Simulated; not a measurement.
All cells below were computed with PBEsol (plane-wave PAW, no spin polarisation, atoms fixed as given).

Task: Rank them by pressure, from most stretched to most compressed.
A.
Be2C (420 eV, 10×10×10 mesh on the cell that ran, as a rule the primitive one, cold 0.0165 eV)
```
Be C
1.0
     0.00000    2.17250    2.17250
     2.17250    0.00000    2.17250
     2.17250    2.17250    0.00000
Be C
2 1
Direct
  0.25000 0.25000 0.25000
  0.75000 0.75000 0.75000
  0.00000 0.00000 0.00000
```
B.
LuGe2Pd2 (420 eV, 7×7×7 mesh on the cell that ran, as a rule the primitive one, tetrahedron)
```
Pd Ge Lu
1.0
     0.00000    4.22257    0.00000
     4.22257    0.00000    0.00000
     2.11128    2.11128   -5.08587
Pd Ge Lu
2 2 1
Direct
  0.75000 0.25000 0.50000
  0.25000 0.75000 0.50000
  0.37500 0.37500 0.25000
  0.62500 0.62500 0.75000
  0.00000 0.00000 0.00000
```
C.
Th (420 eV, 11×11×11 mesh on the cell that ran, as a rule the primitive one, fermi-dirac 0.1056 eV)
```cif
data_structure
_symmetry_space_group_name_H-M 'Fm-3m'
_symmetry_Int_Tables_number 225
_cell_length_a 5.2320
_cell_length_b 5.2320
_cell_length_c 5.2320
_cell_angle_alpha 90.000
_cell_angle_beta 90.000
_cell_angle_gamma 90.000
_cell_volume 143.22
loop_
_atom_site_label
_atom_site_type_symbol
_atom_site_symmetry_multiplicity
_atom_site_Wyckoff_symbol
_atom_site_fract_x
_atom_site_fract_y
_atom_site_fract_z
_atom_site_occupancy
Th1 Th 4 a 0.00000 0.00000 0.00000 1
```

Result: C (-7.6 GPa), A (-4.7 GPa), B (-3.1 GPa).

Origins: Th, a known structure type with other elements, at an estimated volume; LuGe2Pd2, a known structure type with other elements, at an estimated volume; Be2C, a database entry at a rescaled volume. Caveats for one or more cells: many states at the Fermi level without spin polarisation, so a magnetic state may lie lower; empty levels are not fully converged; forces and stress under tetrahedra may miss the slope of the energy.

Time and hardware: 3 timed runs behind this needed 5.1 to 65 s of wall time each, on one thread (processor not recorded). The program was a development build.
